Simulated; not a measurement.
# EuZnGe (P6_3/mmc): equation of state, part 3 of 4

Aim: the bulk modulus of EuZnGe (P6_3/mmc) from energies at several volumes around the relaxed one, with shape and atoms relaxed at each.

DFT PBE+U (U_eff = 6 eV on Eu 4f), scalar-relativistic, plane waves, PAW. Earlier steps stand in the parts before.

## Step 4: Volume × 0.960

Input file input.yaml:

```yaml
crystal:
  lattice:
    - [4.2940613662, 0.0, 0.0]
    - [-2.1470306831, 3.7187662285, 0.0]
    - [0.0, 0.0, 8.6989922718]
  atoms:
    - { symbol: Eu, position: [0.0, 0.0, 0.5], spin: 7.65 }
    - { symbol: Eu, position: [0.0, 0.0, 0.0], spin: -7.65 }
    - { symbol: Zn, position: [0.6666666667, 0.3333333333, 0.7500001342] }
    - { symbol: Zn, position: [0.3333333333, 0.6666666667, 0.2499998658] }
    - { symbol: Ge, position: [0.6666666667, 0.3333333333, 0.2500001136] }
    - { symbol: Ge, position: [0.3333333333, 0.6666666667, 0.7499998864] }
basis:
  ecutwfc: 300
  ecutrho_ratio: 4
kpoints:
  mp_grid: { grid: [4, 4, 2] }
hamiltonian:
  xc: pbe
  hubbard:
    sites:
      - { species: Eu, l: f, u_eff: 6.0, starting_ns: start.occupation_matrices }
    ns_hold: { iters: 6 }
scf:
  occupations: { method: gaussian, width: 0.05 }
  lower_state_search: "off"
output:
  forces: true
  stress: true
  eigenvalues: true
  populations: true
magnetization:
  spin_polarized: true
relax:
  f_tol: 0.01
  max_steps: 40
  cell: { stress_tol: 0.1, fix: [volume] }
```

start.occupation_matrices holds the open shells' occupation matrices from the neighbouring geometry.

The run is started by

```
> dft run input.yaml --threads 2 --pin off --max-ram 5120MiB --backend cpu --events-out ev --progress --plain --runs-dir out
```

Log:

```text
Warning: basis.ecutwfc = 300 eV is below the records' recommended 420 eV, and the density's cutoff is lower with it unless basis.ecutrho_ratio is high enough to keep the records' density cutoff: compare with a run at a higher cutoff
Warning: basis.ecutrho_ratio = 4 (ecutrho = 1200 eV) is below the records' recommended 1680 eV
Warning: RAYON_NUM_THREADS=2 ignored (pool sized by the plan → 2); use --threads N
Eu: projections on atomic orbitals take those of the free atom [Kr 4d10] 4f7 5s2 5p6 5d0 6s2, of charge +0.00 (hamiltonian.pseudopotentials.projection_atoms); the dataset's partial waves leave at most 1.0e-3 of an orbital's norm unspanned inside its sphere
Zn: projections on atomic orbitals take those of the free atom [Ar] 3d10 4s2, of charge +0.00 (hamiltonian.pseudopotentials.projection_atoms); the dataset's partial waves leave at most 6.8e-7 of an orbital's norm unspanned inside its sphere
Ge: projections on atomic orbitals take those of the free atom [Ar] 3d10 4s2 4p2, of charge +0.00 (hamiltonian.pseudopotentials.projection_atoms); the dataset's partial waves leave at most 1.2e-6 of an orbital's norm unspanned inside its sphere
hamiltonian.hubbard.sites[].starting_ns: atoms 0, 1 take their starting occupation matrices from start.occupation_matrices, whose run converged (SHA-256 )
Engine: dft, x86_64-unknown-linux-gnu
Pseudopotentials: kind: paw
Pseudopotential: Eu, paw, valence charge 17, recommended cutoff 420 eV (normal), Eu.paw
Pseudopotential: Zn, paw, valence charge 12, recommended cutoff 420 eV (normal), Zn.paw
Pseudopotential: Ge, paw, valence charge 14, recommended cutoff 420 eV (normal), Ge.paw
Functional definition: PBE
  parameter kappa = 0.804
  parameter beta = 0.06672455060314922
  exchange = pbe_x(kappa = kappa, mu = beta*pi^2/3)
  correlation = pbe_c(beta = beta)
Crystal: 6 atoms, lattice volume = 138.911 Å³
Basis set: ecut = 300 eV, 1609 PW (Γ), exchange–correlation on 50×50×100 points (8 copies of the dense FFT grid, shifted against one another)
Bands: 61, of which v1, the nominal top of the filled ones, is band 43 counted from 1 (42 counted from 0)
Symmetry: 12 space group operations
Space group: P-3m1 (ITA 164), of the structure as read, at distance tolerance 5.2e-5 Å
Magnetic group: BNS 194.269 (UNI 1499), of the structure as read, at distance tolerance 5.2e-5 Å
k-points: 8 of 32
Non-local potential: Eu, projectors of the file, l = 0: 3, l = 1: 2, l = 2: 2, l = 3: 3
Non-local potential: Zn, projectors of the file, l = 0: 2, l = 1: 2, l = 2: 3, l = 3: 1
Non-local potential: Ge, projectors of the file, l = 0: 2, l = 1: 2, l = 2: 3, l = 3: 1
PAW form: soft (Blöchl's): semilocal exchange-correlation on the pseudo side does not see the compensation charge
PAW one-centre angular grid: Eu, 590 points (default); XC on 64 Gauss nodes
PAW one-centre angular grid: Zn, 590 points (default); XC on 64 Gauss nodes
PAW one-centre angular grid: Ge, 590 points (default); XC on 64 Gauss nodes
Initial density: superposition of atomic densities (chi_scale 0.1, normalization cell)
Starting moments: Σ|m| = 15.3 μB on 2 of 6 sites
Starting magnetic order: altermagnet, g-wave, bulk spin-momentum locking; spin-degenerate planes through Γ normal to [0 0 1], [1 -1 0], [1 2 0], [2 1 0] of the run's lattice
Initial wavefunctions: pseudopotential atomic-orbital guess
Functional: x = pbe(κ = 0.804, μ = 0.2195149727645171), c = pbe(β = 0.06672455060314922)
SCF iter   1: F=—  HF=-32760.303813 eV  |F-HF|=—  |Δ(HF+E_count)|=         —  Δρ=2.06e-1 (↑2.06e-1 ↓2.06e-1)  dr2=8.68e0  dr2_m=5.21e1  M=0.000 μB ∫|m|=15.284 μB  β_m=1.00  ethr=3.10e-3  ⟨swp⟩=5.8  Hψ=3812  notcnv=0  defer=16
preconditioner: auto → Resta (q_TF=auto, 2.519 Å⁻¹)  ε∞=4.5  [insulator: Δε(μ)=0.085 eV  Ē_g=15.280 eV  σ=0.050 eV  W_gap=0.62  n_scr=36 (ndim 8)  ℏωp=28.5 eV  f_vac=0.000  D(μ)=2.38/eV (n_scr^D=10)  ε∞_Penn≈4.5]
spin=Collinear: Resta preconditioning applied to the charge; magnetization (m = ρ↑ − ρ↓) channel mixes plain (no charge-response kernel on spin).
SCF iter   2: F=—  HF=-32747.413578 eV  |F-HF|=—  |Δ(HF+E_count)|=    1.29e1  Δρ=3.28e-2 (↑3.28e-2 ↓3.28e-2)  dr2=1.71e0  dr2_m=9.85e-1  M=-0.000 μB ∫|m|=14.778 μB  β_m=1.00  ethr=3.10e-3  ⟨swp⟩=3.0  Hψ=2622  notcnv=0  defer=198
SCF iter   3: F=—  HF=-32752.919537 eV  |F-HF|=—  |Δ(HF+E_count)|=    5.51e0  Δρ=9.96e-3 (↑9.96e-3 ↓9.96e-3)  dr2=4.31e-1  dr2_m=2.63e-2  M=0.000 μB ∫|m|=14.580 μB  β_m=1.00  ethr=1.99e-3  ⟨swp⟩=2.6  Hψ=1932  notcnv=0  defer=188
SCF iter   4: F=—  HF=-32757.113394 eV  |F-HF|=—  |Δ(HF+E_count)|=    4.19e0  Δρ=5.71e-3 (↑5.71e-3 ↓5.71e-3)  dr2=3.96e-2  dr2_m=2.84e-2  M=0.000 μB ∫|m|=14.493 μB  β_m=0.30  ethr=5.01e-4  ⟨swp⟩=3.0  Hψ=2004  notcnv=0  defer=188
SCF iter   5: F=—  HF=-32760.569047 eV  |F-HF|=—  |Δ(HF+E_count)|=    3.46e0  Δρ=3.99e-3 (↑3.99e-3 ↓3.99e-3)  dr2=4.87e-2  dr2_m=8.06e-3  M=0.000 μB ∫|m|=14.516 μB  β_m=1.00  ethr=4.61e-5  ⟨swp⟩=2.6  Hψ=1998  notcnv=0  defer=188
SCF iter   6: F=—  HF=-32761.831658 eV  |F-HF|=—  |Δ(HF+E_count)|=    1.26e0  Δρ=1.78e-3 (↑1.78e-3 ↓1.78e-3)  dr2=1.27e-2  dr2_m=8.80e-4  M=0.000 μB ∫|m|=14.496 μB  β_m=1.00  ethr=4.61e-5  ⟨swp⟩=2.1  Hψ=1578  notcnv=0  defer=188
SCF iter   7: F=—  HF=-32762.480569 eV  |F-HF|=—  |Δ(HF+E_count)|=   6.49e-1  Δρ=4.51e-3 (↑4.51e-3 ↓4.51e-3)  dr2=4.49e-2  dr2_m=1.37e-2  M=0.000 μB ∫|m|=14.470 μB  β_m=0.30  ethr=1.47e-5  ⟨swp⟩=2.6  Hψ=1956  notcnv=0  defer=188
Mixer restart at iter 7: flushing history
SCF iter   8: F=—  HF=-32762.722408 eV  |F-HF|=—  |Δ(HF+E_count)|=         —  Δρ=1.11e-3 (↑1.11e-3 ↓1.11e-3)  dr2=3.77e-4  dr2_m=1.48e-3  M=0.000 μB ∫|m|=14.495 μB  β_m=1.00  ethr=1.47e-5  ⟨swp⟩=2.0  Hψ=1554  notcnv=0  defer=188
SCF iter   9: F=—  HF=-32762.857622 eV  |F-HF|=—  |Δ(HF+E_count)|=   1.35e-1  Δρ=3.38e-4 (↑3.38e-4 ↓3.38e-4)  dr2=6.51e-5  dr2_m=1.19e-4  M=0.000 μB ∫|m|=14.503 μB  β_m=1.00  ethr=4.39e-7  ⟨swp⟩=2.1  Hψ=1823  notcnv=0  defer=188
SCF iter  10: F=—  HF=-32762.916903 eV  |F-HF|=—  |Δ(HF+E_count)|=   5.93e-2  Δρ=2.42e-4 (↑2.42e-4 ↓2.42e-4)  dr2=3.50e-5  dr2_m=6.10e-5  M=0.000 μB ∫|m|=14.505 μB  β_m=0.30  ethr=7.57e-8  ⟨swp⟩=2.2  Hψ=1478  notcnv=0  defer=188
Mixer restart at iter 10: flushing history
spin-set hold released at iteration 10 (settled: charge residual and site-moment steps within their bounds): the magnetisation degrees of freedom join the quasi-Newton model from the next iteration; the mixer history was flushed
SCF iter  11: F=—  HF=-32762.944684 eV  |F-HF|=—  |Δ(HF+E_count)|=   2.78e-2  Δρ=2.97e-4 (↑2.97e-4 ↓2.97e-4)  dr2=2.38e-5  dr2_m=1.03e-4  M=-0.000 μB ∫|m|=14.505 μB  β_m=0.64  ethr=4.07e-8  ⟨swp⟩=2.1  Hψ=1475  notcnv=0  defer=188
SCF iter  12: F=—  HF=-32762.972686 eV  |F-HF|=—  |Δ(HF+E_count)|=   2.80e-2  Δρ=2.59e-4 (↑2.59e-4 ↓2.59e-4)  dr2=2.40e-5  dr2_m=7.93e-5  M=-0.000 μB ∫|m|=14.505 μB  β_m=0.82  ethr=2.76e-8  ⟨swp⟩=3.1  Hψ=2160  notcnv=0  defer=188
SCF iter  13: F=—  HF=-32762.972724 eV  |F-HF|=—  |Δ(HF+E_count)|=   3.82e-5  Δρ=8.72e-5 (↑8.72e-5 ↓8.71e-5)  dr2=2.86e-5  dr2_m=1.88e-6  M=-0.000 μB ∫|m|=14.507 μB  β_m=0.72  ethr=2.76e-8  ⟨swp⟩=2.2  Hψ=1479  notcnv=0  defer=188
SCF iter  14: F=—  HF=-32762.972712 eV  |F-HF|=—  |Δ(HF+E_count)|=   1.18e-5  Δρ=3.37e-5 (↑3.37e-5 ↓3.37e-5)  dr2=9.82e-7  dr2_m=1.19e-6  M=-0.000 μB ∫|m|=14.506 μB  β_m=0.72  ethr=2.76e-8  ⟨swp⟩=2.0  Hψ=1472  notcnv=0  defer=188
SCF iter  15: F=—  HF=-32762.972712 eV  |F-HF|=—  |Δ(HF+E_count)|=   1.45e-7  Δρ=1.19e-5 (↑1.19e-5 ↓1.19e-5)  dr2=1.32e-7  dr2_m=1.48e-7  M=-0.000 μB ∫|m|=14.507 μB  β_m=0.78  ethr=1.14e-9  ⟨swp⟩=2.2  Hψ=1463  notcnv=0  defer=188
SCF iter  16: F=-32762.972712 eV  HF=-32762.972712 eV  |F-HF|=1.88e-8  |Δ(HF+E_count)|=   4.90e-8  Δρ=3.31e-6 (↑3.31e-6 ↓3.31e-6)  dr2=2.74e-8  dr2_m=5.66e-9  M=-0.000 μB ∫|m|=14.507 μB  ethr=1.16e-10  ⟨swp⟩=14.6  Hψ=5494  notcnv=0
SCF 1 converged in 16 iterations: F = -32762.972712 eV  dr2 = 2.74e-8
relax step   1: F+E_penalty+E_count = -32762.97271238 eV  Δ(F+E_penalty+E_count) = +0.000e0 eV  max|allowed force component| = 9.643e-7 eV/Å  Δτ_max = 0.0000 Å  P = +2.177 GPa  Ω = 138.911 Å³  fix = [volume]  reactions: volume +2.177 GPa  (16 SCF iters, dr2 threshold 1.00e-7 eV, accepted)
[... from here on, the SCF cycles and remarks between the steps are left out, and one step in 2 is shown ...]
relax step   2: F+E_penalty+E_count = -32762.97265234 eV  Δ(F+E_penalty+E_count) = +6.004e-5 eV  max|allowed force component| = 4.397e-7 eV/Å  Δτ_max = 0.0000 Å  P = +2.100 GPa  Ω = 138.911 Å³  energy of the carried Pulay correction = -7.168e-4 eV  fix = [volume]  reactions: volume +2.100 GPa  (7 SCF iters, dr2 threshold 2.57e-7 eV, accepted)
relax step   4: F+E_penalty+E_count = -32762.97256664 eV  Δ(F+E_penalty+E_count) = +1.414e-4 eV  max|allowed force component| = 4.564e-7 eV/Å  Δτ_max = 0.0000 Å  P = +2.081 GPa  Ω = 138.911 Å³  energy of the carried Pulay correction = -6.341e-4 eV  fix = [volume]  reactions: volume +2.081 GPa  (7 SCF iters, dr2 threshold 1.72e-7 eV, accepted)
relax step   6: F+E_penalty+E_count = -32762.97192423 eV  Δ(F+E_penalty+E_count) = +1.272e-4 eV  max|allowed force component| = 3.173e-7 eV/Å  Δτ_max = 0.0000 Å  P = +2.062 GPa  Ω = 138.911 Å³  energy of the carried Pulay correction = -5.279e-4 eV  fix = [volume]  reactions: volume +2.062 GPa  (7 SCF iters, dr2 threshold 1.29e-7 eV, accepted)
relax step   8: F+E_penalty+E_count = -32762.97379087 eV  Δ(F+E_penalty+E_count) = +4.251e-5 eV  max|allowed force component| = 2.528e-7 eV/Å  Δτ_max = 0.0000 Å  P = +2.019 GPa  Ω = 138.911 Å³  energy of the carried Pulay correction = -4.548e-4 eV  fix = [volume]  reactions: volume +2.019 GPa  (7 SCF iters, dr2 threshold 1.21e-7 eV, accepted)
relax step  10: F+E_penalty+E_count = -32762.97854881 eV  Δ(F+E_penalty+E_count) = +9.263e-5 eV  max|allowed force component| = 1.994e-7 eV/Å  Δτ_max = 0.0000 Å  P = +1.971 GPa  Ω = 138.911 Å³  energy of the carried Pulay correction = -7.083e-4 eV  fix = [volume]  reactions: volume +1.971 GPa  (9 SCF iters, dr2 threshold 1.51e-7 eV, accepted)
relax step  12: F+E_penalty+E_count = -32762.97844301 eV  Δ(F+E_penalty+E_count) = -5.516e-4 eV  max|allowed force component| = 4.671e-7 eV/Å  Δτ_max = 0.0000 Å  P = +1.820 GPa  Ω = 138.911 Å³  energy of the carried Pulay correction = -1.000e-3 eV  fix = [volume]  reactions: volume +1.820 GPa  (9 SCF iters, dr2 threshold 2.70e-7 eV, accepted)
relax step  14: F+E_penalty+E_count = -32762.97293218 eV  Δ(F+E_penalty+E_count) = +5.253e-3 eV  max|allowed force component| = 3.495e-7 eV/Å  Δτ_max = 0.0000 Å  P = +1.695 GPa  Ω = 138.911 Å³  fix = [volume]  reactions: volume +1.695 GPa  stress off target by 7.36e-1 GPa on what of the cell is left free  SCF on the basis re-selected at this cell (its energy is not comparable with the rows above)  (11 SCF iters)
relax step  16: F+E_penalty+E_count = -32762.97772556 eV  Δ(F+E_penalty+E_count) = -6.841e-5 eV  max|allowed force component| = 1.512e-6 eV/Å  Δτ_max = 0.0000 Å  P = +1.488 GPa  Ω = 138.911 Å³  energy of the carried Pulay correction = +1.226e-4 eV  fix = [volume]  reactions: volume +1.488 GPa  (9 SCF iters, dr2 threshold 2.91e-8 eV, accepted)
relax step  18: F+E_penalty+E_count = -32762.98466286 eV  Δ(F+E_penalty+E_count) = -8.394e-4 eV  max|allowed force component| = 2.638e-5 eV/Å  Δτ_max = 0.0000 Å  P = +1.307 GPa  Ω = 138.911 Å³  energy of the carried Pulay correction = -1.771e-3 eV  fix = [volume]  reactions: volume +1.307 GPa  (7 SCF iters, dr2 threshold 6.00e-7 eV, accepted)
relax step  20: F+E_penalty+E_count = -32762.99032372 eV  Δ(F+E_penalty+E_count) = -2.281e-4 eV  max|allowed force component| = 9.020e-6 eV/Å  Δτ_max = 0.0000 Å  P = +1.222 GPa  Ω = 138.911 Å³  energy of the carried Pulay correction = -9.150e-4 eV  fix = [volume]  reactions: volume +1.222 GPa  (7 SCF iters, dr2 threshold 5.29e-7 eV, accepted)
relax step  22: F+E_penalty+E_count = -32762.98130415 eV  Δ(F+E_penalty+E_count) = +5.360e-4 eV  max|allowed force component| = 1.618e-6 eV/Å  Δτ_max = 0.0000 Å  P = +1.185 GPa  Ω = 138.911 Å³  energy of the carried Pulay correction = -9.565e-4 eV  fix = [volume]  reactions: volume +1.185 GPa  (7 SCF iters, dr2 threshold 1.98e-7 eV, accepted)
relax step  24: F+E_penalty+E_count = -32762.98557018 eV  Δ(F+E_penalty+E_count) = +4.862e-4 eV  max|allowed force component| = 1.304e-7 eV/Å  Δτ_max = 0.0000 Å  P = +1.146 GPa  Ω = 138.911 Å³  energy of the carried Pulay correction = -6.340e-4 eV  fix = [volume]  reactions: volume +1.146 GPa  (7 SCF iters, dr2 threshold 6.91e-8 eV, accepted)
relax step  25: F+E_penalty+E_count = -32762.98084619 eV  Δ(F+E_penalty+E_count) = +4.724e-3 eV  max|allowed force component| = 1.051e-7 eV/Å  Δτ_max = 0.0000 Å  P = +1.153 GPa  Ω = 138.911 Å³  fix = [volume]  reactions: volume +1.153 GPa  stress off target by 5.24e-2 GPa on what of the cell is left free  SCF on the basis re-selected at this cell (its energy is not comparable with the rows above)  (10 SCF iters)
[... 1 line left out ...]
SCF converged after 10 iterations
Magnetization: 0.0000 μB (43.0000 up, 43.0000 down)
Absolute magnetization: 14.3509 μB (∫|ρ↑−ρ↓|, with the PAW one-centre terms)
Spin contamination: 7.0394 ħ² per cell (⟨S²⟩ above its minimum at these occupations)
Per-site moments (μB) at R_I (Å): [(6.924634926874001, 1.3524795169655677), (-6.924634927940751, 1.352479540721285), (1.0078000154537205e-9, 1.0463016440665671), (1.007800294936597e-9, 1.0463016440665671), (-8.842055484015161e-10, 1.0463016440665671), (-8.842058631030341e-10, 1.0463016440665671)]
Free energy (F): -32762.980846 eV
Harris-Foulkes:  -32762.980846 eV  (|F-HF|=1.35e-10)
Internal energy: -32762.980796 eV  (E = F + TS)
E sigma→0 (E₀):  -32762.980821 eV
Entropy (-TS):   -0.000050 eV (-0.008 meV/atom)
Fermi energy:    10.584923 eV
--- Per-component energies (eV) ---
  E_band       = -181.731201
  E_kinetic    = 1187.535815
  E_local      = -11756.148868  (includes V_loc(G=0)·N_el)
  E_nonlocal   = 3033.693559
  E_hartree    = 4965.157174
  E_xc         = -780.684051
  E_vxc        = -639.840446  (∫ρ·V_xc dr)
  E_hubbard    = 0.272149  (on-site DFT+U / exact-exchange correction)
  E_vhub       = -41.303075  (the Hubbard potential's part of the band-sum identity)
  E_paw        = -20486.674972  (= ΣΔE_a)
  E_vpaw       = -1895.967653  (= ΣTr[D̂ρ^β])
  E_aug_tail   = -0.014907  (compensation charges beyond the density's cutoff)
  E_ewald      = -8926.116696
  E_smearing   = -0.000050  (= −TS)
  E_closure    = -0.000000  (closes the sum)
  Σ components = -32762.980846   (vs F -32762.980846, Δ=0.00e0)
--- Specified on-site occupations, and those of the state reported ---
  electrons in the specified blocks: 13.9550 specified, 13.9491 found
  site 1 (l=f) ↓: largest change of an orbital's occupation 0.0021; electrons 6.9681 specified, 6.9645 found; spectral distance 0.0025
  site 0 (l=f) ↑: largest change of an orbital's occupation 0.0021; electrons 6.9681 specified, 6.9645 found; spectral distance 0.0025
  site 1 (l=f) ↑: largest change of an orbital's occupation 0.0002; electrons 0.0095 specified, 0.0101 found; spectral distance 0.0003
  site 0 (l=f) ↓: largest change of an orbital's occupation 0.0002; electrons 0.0095 specified, 0.0101 found; spectral distance 0.0003
--- Forces (eV/Å), atoms counted from 1 ---
  atom   1  Eu     0.00000000     0.00000000     0.00000000
  atom   2  Eu    -0.00000000    -0.00000000     0.00000000
  atom   3  Zn     0.00000000     0.00000000     0.00000011
  atom   4  Zn     0.00000000    -0.00000000    -0.00000011
  atom   5  Ge     0.00000000     0.00000000     0.00000005
  atom   6  Ge     0.00000000    -0.00000000    -0.00000005
  max |Σ_I F_I| component: 9.25e-17 eV/Å
--- Stress (GPa, compression-positive) ---
        1.179156       0.000000      -0.000000
        0.000000       1.179156      -0.000000
       -0.000000      -0.000000       1.100528
  P = ⅓ Tr σ = 1.1529 GPa (11.529 kbar)
--- Band table (eV; the first three rows and the last of 16) ---
[... 4 lines left out ...]
Occupation matrices written to <dir>
--- Relaxed structure (14 steps of the walk, 14 accepted, 11 SCFs on fresh bases) ---
  F+E_penalty+E_count = -32762.98084619 eV   max|allowed force component| = 1.051e-7 eV/Å   (the final SCF, on the basis selected at the relaxed cell)
  cell:  # Å, volume = 138.9108 Å³
    - [4.3933275334936726, -8.084039219692458e-34, -1.2440307753053032e-17]
    - [-2.1966637667468363, 3.8047332511511507, 6.220153876526505e-18]
    - [-2.5201815198777477e-17, -2.541605606384292e-32, 8.310330077566128]
  atoms:
    - { symbol: Eu, position: [3.851859888774472e-34, 7.912359532226632e-36, 0.5000000000000001] }
    - { symbol: Eu, position: [-1.4697603291098282e-34, 1.071755425318219e-34, -3.803569823757837e-25] }
    - { symbol: Zn, position: [0.6666666666666666, 0.3333333333333333, 0.7499999885381552] }
    - { symbol: Zn, position: [0.3333333333333333, 0.6666666666666666, 0.250000011461845] }
    - { symbol: Ge, position: [0.6666666666666666, 0.3333333333333333, 0.24999999947455565] }
    - { symbol: Ge, position: [0.3333333333333333, 0.6666666666666666, 0.7500000005254447] }
--- Löwdin populations: 6 sites ---
  site symbol       q [e]    m [muB]
     0     Eu     17.1168     7.1300
     1     Eu     17.1168    -7.1300
     2     Zn     10.7220    -0.0000
     3     Zn     10.7220    -0.0000
     4     Ge     14.9678    -0.0000
     5     Ge     14.9678    -0.0000
  spilling = 0.004498 (of n_electrons = 86.000000)
```

Wall time 48 s (2 threads of AMD EPYC 9R45 (Zen 5), shared host); peak memory 0.54 GiB.

The steps of the relaxation:

```
step  energy from step 1 (meV/atom)  largest force component (eV/Å)  pressure (GPa)  volume (Å³/atom)
   1                            0.0                           0.000            2.18            23.152
   2                            0.0                           0.000            2.10            23.152
   3                            0.0                           0.000            2.13            23.152
   4                            0.0                           0.000            2.08            23.152
   5                            0.1                           0.000            2.11            23.152
   6                            0.1                           0.000            2.06            23.152
   7                           -0.2                           0.000            2.07            23.152
   8                           -0.2                           0.000            2.02            23.152
   9                           -1.0                           0.000            2.04            23.152
  10                           -1.0                           0.000            1.97            23.152
  11                           -0.9                           0.000            1.94            23.152
  12                           -1.0                           0.000            1.82            23.152
  13                           -0.9                           0.000            1.71            23.152
  14                            0.0                           0.000            1.70            23.152
  15                           -0.8                           0.000            1.50            23.152
  16                           -0.8                           0.000            1.49            23.152
  17                           -1.9                           0.000            1.44            23.152
  18                           -2.0                           0.000            1.31            23.152
  19                           -2.9                           0.000            1.32            23.152
  20                           -2.9                           0.000            1.22            23.152
  21                           -1.5                           0.000            1.25            23.152
  22                           -1.4                           0.000            1.18            23.152
  23                           -2.2                           0.000            1.18            23.152
  24                           -2.1                           0.000            1.15            23.152
  25                           -1.4                           0.000            1.15            23.152
```

Step 1 is the start. Steps 3, 5, 7, 9, 11, 14, 17, 19, 21, 23 repeat a cell on a basis chosen anew, so the energy can jump there without a move. Step 25 repeats the geometry before it on a plane-wave basis chosen anew for the final cell, which shifts the energy by +0.8 meV/atom. The run keeps the 12 symmetry operations that it found, so it can't reach a distortion that breaks them.

Read off: volume 23.152 Å³/atom, pressure 1.15 GPa, metallic, moments in the atoms' spheres Eu 6.92, -6.92 μB.

[end of part 3 of 4]
